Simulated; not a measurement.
The geometry is COD entry 9008069, unchecked; take it as a test cell.

An input for CuAgSe and the output that it gave: DFT, PBE, all-electron LAPW, scalar-relativistic.

```yaml
crystal:
  lattice:
    - [4.07, 0.0, 0.0]
    - [0.0, 4.105, 0.0]
    - [0.0, 0.0, 6.31]
  atoms:
    - { symbol: Cu, position: [0.0, 0.5, 0.105] }
    - { symbol: Cu, position: [0.5, 0.0, 0.895] }
    - { symbol: Ag, position: [0.5, 0.5, 0.449] }
    - { symbol: Ag, position: [0.0, 0.0, 0.551] }
    - { symbol: Se, position: [0.5, 0.5, 0.873] }
    - { symbol: Se, position: [0.0, 0.0, 0.127] }
kpoints:
  mp_grid: { grid: [9, 8, 6] }
  band_path:
    path:
      - [0.0, 0.0, 0.0]
      - [0.5, 0.0, 0.0]
      - [0.5, 0.5, 0.0]
      - [0.0, 0.5, 0.0]
      - [0.0, 0.0, 0.0]
      - [0.0, 0.0, 0.5]
      - [0.5, 0.0, 0.5]
      - [0.5, 0.5, 0.5]
      - [0.0, 0.5, 0.5]
    npoints: 8
scf:
  occupations: { method: fermi_dirac, width: 0.05 }
hamiltonian:
  xc: pbe
  pseudopotentials: { kind: all_electron, lapw: { basis_error: 0.001 } }
output:
  forces: true
  stress: true
  eigenvalues: true
  populations: true
  dos: { projected: true, de: 0.2, e_range: [-14, 8] }
```

What the program printed:

```
Cu: projections on atomic orbitals take those of the free atom 1s2 2s2 2p6 3s2 3p6 3d10 4s1, of charge +0.00 (hamiltonian.pseudopotentials.projection_atoms)
Ag: projections on atomic orbitals take those of the free atom 1s2 2s2 2p6 3s2 3p6 3d10 4s2 4p6 4d10 5s1, of charge +0.00 (hamiltonian.pseudopotentials.projection_atoms)
Se: projections on atomic orbitals take those of the free atom 1s2 2s2 2p6 3s2 3p6 3d10 4s2 4p4, of charge +0.00 (hamiltonian.pseudopotentials.projection_atoms)
LAPW: plane waves up to 11.224 Å⁻¹, error target 1.0e-3 eV per atom; small_component_spin mean_spin; Cu in spheres of 1.034 Å, 19 of its electrons in bands, Dirac shells []; Se in spheres of 1.023 Å, 24 of its electrons in bands, Dirac shells []; Ag in spheres of 1.055 Å, 37 of its electrons in bands, Dirac shells []
Engine: dft
Pseudopotentials: kind: all_electron
Pseudopotential: Cu, LAPW, valence charge 19, Koelling and Harmon's equation, gaussian nucleus
Pseudopotential: Ag, LAPW, valence charge 37, Koelling and Harmon's equation, gaussian nucleus
Pseudopotential: Se, LAPW, valence charge 24, Koelling and Harmon's equation, gaussian nucleus
Functional definition: PBE
  parameter kappa = 0.804
  parameter beta = 0.06672455060314922
  exchange = pbe_x(kappa = kappa, mu = beta*pi^2/3)
  correlation = pbe_c(beta = beta)
Crystal: 6 atoms, lattice volume = 105.423 Å³
Basis set: ecut = 480.00359389261916 eV, 2539 PW (Γ), exchange–correlation at level 2
Bands: 96, of which v1, the nominal top of the filled ones, is band 80 counted from 1 (79 counted from 0)
Symmetry: 8 space group operations
Space group: Pmmn (ITA 59), of the structure as read, at distance tolerance 4.7e-5 Å
k-points: 100 of 432
Non-local potential: Cu, projectors of the file, none
Non-local potential: Ag, projectors of the file, none
Non-local potential: Se, projectors of the file, none
Initial density: superposition of atomic densities (chi_scale 0.1, normalization cell, long waves kept (reshape's long-wave potential 0.31 eV rms))
Initial wavefunctions: plane waves of lowest kinetic energy (no species holds an atomic orbital)
Functional: x = pbe(κ = 0.804, μ = 0.2195149727645171), c = pbe(β = 0.06672455060314922)
iter 1 solved again at ethr=3.08e-3 eV; its pass at ethr=1.00e-1 eV (dr2=4.93e0 eV) is discarded
SCF iter   1: F=—  HF=-511631.549896 eV  |F-HF|=—  |Δ(HF+E_count)|=         —  Δρ=6.09e-2  dr2=4.94e0  ethr=3.08e-3  ⟨swp⟩=2.0  Hψ=55845  notcnv=0
preconditioner: auto → LDOS  [metal: Δε(μ)=0.003 eV  Ē_g=11.265 eV  σ=0.050 eV  W_gap=0.01  n_scr=36 (ndim 8)  ℏωp=27.1 eV  f_vac=0.106  D(μ)=4.02/eV (n_scr^D=36)  β→1.0]
SCF iter   2: F=—  HF=-511629.596119 eV  |F-HF|=—  |Δ(HF+E_count)|=    1.95e0  Δρ=2.80e-2  dr2=1.27e0  ethr=3.08e-3  ⟨swp⟩=2.7  Hψ=28507  notcnv=0
SCF iter   3: F=—  HF=-511629.291678 eV  |F-HF|=—  |Δ(HF+E_count)|=   3.04e-1  Δρ=1.31e-2  dr2=2.39e-1  ethr=7.95e-4  ⟨swp⟩=2.8  Hψ=28759  notcnv=0
SCF iter   4: F=—  HF=-511629.013394 eV  |F-HF|=—  |Δ(HF+E_count)|=   2.78e-1  Δρ=4.57e-3  dr2=3.57e-2  ethr=1.49e-4  ⟨swp⟩=2.0  Hψ=28605  notcnv=0
iter 5 solved again at ethr=6.83e-7 eV; its pass at ethr=2.23e-5 eV (dr2=1.09e-3 eV) is discarded
SCF iter   5: F=—  HF=-511629.002116 eV  |F-HF|=—  |Δ(HF+E_count)|=         —  Δρ=1.05e-3  dr2=1.09e-3  ethr=6.83e-7  ⟨swp⟩=2.0  Hψ=46707  notcnv=0
the basis was enlarged: its passes take 421.7 KiB over the memory plan, 2 of 2 planned eigensolver slots
SCF iter   6: F=—  HF=-511629.001198 eV  |F-HF|=—  |Δ(HF+E_count)|=   9.18e-4  Δρ=3.71e-4  dr2=9.90e-5  ethr=6.81e-7  ⟨swp⟩=2.8  Hψ=27261  notcnv=0
SCF iter   7: F=—  HF=-511629.001262 eV  |F-HF|=—  |Δ(HF+E_count)|=   6.41e-5  Δρ=1.02e-4  dr2=6.17e-6  ethr=6.19e-8  ⟨swp⟩=3.0  Hψ=28189  notcnv=0
SCF iter   8: F=—  HF=-511629.001267 eV  |F-HF|=—  |Δ(HF+E_count)|=   4.92e-6  Δρ=2.56e-5  dr2=5.95e-7  ethr=3.85e-9  ⟨swp⟩=3.0  Hψ=29206  notcnv=0
SCF iter   9: F=-511629.001268 eV  HF=-511629.001268 eV  |F-HF|=1.92e-9  |Δ(HF+E_count)|=   2.63e-7  Δρ=5.94e-6  dr2=2.21e-8  ethr=3.72e-10  ⟨swp⟩=3.0  Hψ=29240  notcnv=0
SCF 1 converged in 9 iterations: F = -511629.001268 eV  dr2 = 2.21e-8
NSCF: frozen V_eff on 65 k-points
SCF converged after 9 iterations
Free energy (F): -511629.001268 eV
Harris-Foulkes:  -511629.001268 eV  (|F-HF|=1.92e-9)
Internal energy: -511628.984666 eV  (E = F + TS)
E sigma→0 (E₀):  -511628.992967 eV
Entropy (-TS):   -0.016601 eV (-2.767 meV/atom)
Fermi energy:    14.489563 eV
--- Per-component energies (eV) ---
  E_band       = -20341.220699
  E_kinetic    = 529536.571821
  E_xc         = -16613.177684
  E_electrostatic = -1024552.378803  (all electrons and nuclei)
  E_smearing   = -0.016601  (= −TS)
  E_closure    = 0.000000  (closes the sum)
  E_atoms      = -511612.578023  (free atoms, spherical and without spin; not in F)
  Σ components = -511629.001268   (vs F -511629.001268, Δ=0.00e0)
  Basis errors (estimates in eV, not in F): energy 5.0e-4 per atom: plane waves 4.6e-4 (2.7e-4 summed), levels above the bands 1.6e-105, relativity 1.0e-7, radial functions 3.7e-5, core shells 2.2e-8; eigenvalues (radial functions only) 1.2e-5; not estimated: angular momenta, meshes, grids; target (lapw.basis_error) 1.0e-3; muffin-tin radii Cu 1.034 Å, Se 1.023 Å, Ag 1.055 Å
--- Forces (eV/Å), atoms counted from 1 ---
  atom   1  Cu     0.00000000     0.00000000     0.57099926
  atom   2  Cu     0.00000000     0.00000000    -0.57099926
  atom   3  Ag     0.00000000     0.00000000    -0.05320596
  atom   4  Ag     0.00000000     0.00000000     0.05320596
  atom   5  Se     0.00000000     0.00000000    -2.32829367
  atom   6  Se     0.00000000     0.00000000     2.32829367
  max |Σ_I F_I| component: 0.00e0 eV/Å
--- Stress (GPa, compression-positive) ---
        6.944757       0.000000       0.000000
        0.000000      55.878260       0.000000
        0.000000       0.000000       4.574077
  P = ⅓ Tr σ = 22.4657 GPa (224.657 kbar)
--- Band table (eV; the first three rows and the last of 100) ---
  k-point 0: bands = ["-665.7885", "-665.7885", "-539.5609", "-539.5609", "-539.5582", "-539.5582", "-539.5462", "-539.5462", "-340.7313", "-340.7313", "-340.7272", "-340.7272", "-340.7192", "-340.7192", "-340.7179", "-340.7179", "-340.7160", "-340.7160", "-194.2370", "-194.2370", "-133.7488", "-133.7488", "-133.7032", "-133.7032", "-133.6708", "-133.6708", "-98.8118", "-98.8115", "-77.4540", "-77.4461", "-56.4550", "-56.4520", "-56.1115", "-56.1086", "-56.0866", "-56.0857", "-40.9693", "-40.9652", "-40.9626", "-40.9493", "-40.9085", "-40.8940", "-33.9913", "-33.9905", "-33.9646", "-33.9626", "-33.9305", "-33.9286", "-33.9111", "-33.9099", "-33.9071", "-33.9034", "-1.3018", "0.4887", "8.3989", "8.8916", "8.9529", "9.1894", "9.2126", "9.2314", "9.3401", "9.4154", "9.4806", "10.0694", "10.0752", "10.2886", "10.3107", "10.3601", "10.6317", "10.7704", "10.9172", "10.9793", "10.9851", "11.3455", "11.4209", "11.5826", "11.7725", "12.5243", "12.9595", "13.7367", "14.3712", "16.2946", "17.3946", "19.1513", "19.3900", "19.4120", "21.0088", "21.5058", "22.2472", "23.3003", "23.8260", "24.2975", "24.4235", "24.4336", "25.8812", "26.4688"]
  k-point 1: bands = ["-665.7885", "-665.7885", "-539.5609", "-539.5609", "-539.5582", "-539.5582", "-539.5462", "-539.5462", "-340.7313", "-340.7313", "-340.7272", "-340.7272", "-340.7192", "-340.7192", "-340.7179", "-340.7179", "-340.7160", "-340.7160", "-194.2370", "-194.2370", "-133.7488", "-133.7488", "-133.7032", "-133.7032", "-133.6708", "-133.6708", "-98.8118", "-98.8115", "-77.4540", "-77.4461", "-56.4550", "-56.4520", "-56.1115", "-56.1086", "-56.0866", "-56.0857", "-40.9693", "-40.9652", "-40.9626", "-40.9493", "-40.9085", "-40.8940", "-33.9913", "-33.9905", "-33.9646", "-33.9626", "-33.9305", "-33.9286", "-33.9111", "-33.9099", "-33.9071", "-33.9034", "-1.2906", "0.4782", "8.2218", "8.8357", "8.8486", "9.1411", "9.1631", "9.2156", "9.3689", "9.5144", "9.5487", "10.1771", "10.2791", "10.2843", "10.3467", "10.3815", "10.5718", "10.8154", "10.8687", "10.9143", "10.9945", "11.3196", "11.4178", "11.6844", "11.9118", "12.4846", "12.8652", "14.0063", "14.3382", "16.2706", "17.2799", "18.9186", "19.1444", "19.1456", "20.7030", "22.0170", "22.7725", "23.4464", "24.0646", "24.1272", "24.2773", "24.3318", "25.4650", "26.7051"]
  k-point 2: bands = ["-665.7885", "-665.7885", "-539.5609", "-539.5609", "-539.5582", "-539.5582", "-539.5462", "-539.5462", "-340.7313", "-340.7313", "-340.7272", "-340.7272", "-340.7192", "-340.7192", "-340.7179", "-340.7179", "-340.7160", "-340.7160", "-194.2370", "-194.2370", "-133.7488", "-133.7488", "-133.7032", "-133.7032", "-133.6708", "-133.6708", "-98.8118", "-98.8115", "-77.4540", "-77.4461", "-56.4550", "-56.4520", "-56.1115", "-56.1086", "-56.0866", "-56.0857", "-40.9693", "-40.9652", "-40.9626", "-40.9493", "-40.9085", "-40.8940", "-33.9913", "-33.9905", "-33.9646", "-33.9626", "-33.9305", "-33.9286", "-33.9111", "-33.9099", "-33.9071", "-33.9034", "-1.2677", "0.4565", "7.9965", "8.6443", "8.6989", "9.0483", "9.1429", "9.2217", "9.3012", "9.7561", "9.8070", "10.2175", "10.2604", "10.2773", "10.3664", "10.4860", "10.6789", "10.7282", "10.8757", "10.9638", "11.0132", "11.2800", "11.4114", "11.9953", "12.1582", "12.4015", "12.7047", "14.2526", "14.6174", "16.1907", "16.6815", "18.3318", "18.8230", "19.1352", "20.5183", "22.8947", "23.0457", "23.6680", "23.7665", "24.2385", "24.3659", "24.4816", "25.2485", "27.0583"]
  k-point 99: bands = ["-665.7885", "-665.7885", "-539.5609", "-539.5609", "-539.5582", "-539.5582", "-539.5462", "-539.5462", "-340.7313", "-340.7313", "-340.7272", "-340.7272", "-340.7192", "-340.7192", "-340.7179", "-340.7179", "-340.7160", "-340.7160", "-194.2370", "-194.2370", "-133.7488", "-133.7488", "-133.7032", "-133.7032", "-133.6708", "-133.6708", "-98.8116", "-98.8116", "-77.4500", "-77.4500", "-56.4558", "-56.4558", "-56.1102", "-56.1102", "-56.0862", "-56.0862", "-40.9674", "-40.9674", "-40.9619", "-40.9619", "-40.8963", "-40.8963", "-33.9849", "-33.9849", "-33.9634", "-33.9634", "-33.9296", "-33.9296", "-33.9084", "-33.9084", "-33.9048", "-33.9048", "0.3711", "0.3711", "6.3153", "6.3153", "8.2784", "8.2784", "8.6929", "8.6929", "9.5484", "9.5484", "9.8664", "9.8664", "10.3391", "10.3391", "10.4157", "10.4157", "10.7511", "10.7511", "11.1889", "11.1889", "11.2489", "11.2489", "11.6797", "11.6797", "12.6035", "12.6035", "13.2108", "13.2108", "16.8759", "16.8759", "17.3016", "17.3016", "19.0802", "19.0802", "20.8106", "20.8106", "24.1789", "24.1789", "24.7762", "24.7762", "25.2805", "25.2805", "26.3197", "26.3197"]
--- Löwdin populations: 6 sites ---
  site symbol       q [e]
     0     Cu     28.3865
     1     Cu     28.3865
     2     Ag     46.6947
     3     Ag     46.6947
     4     Se     34.6316
     5     Se     34.6316
  spilling = 0.002611 (of n_electrons = 220.000000)
```

Timing: the run behind this (6 atoms in its input) took 3.8 min (wall time) on 2 threads (processor not recorded). The program was a development build.
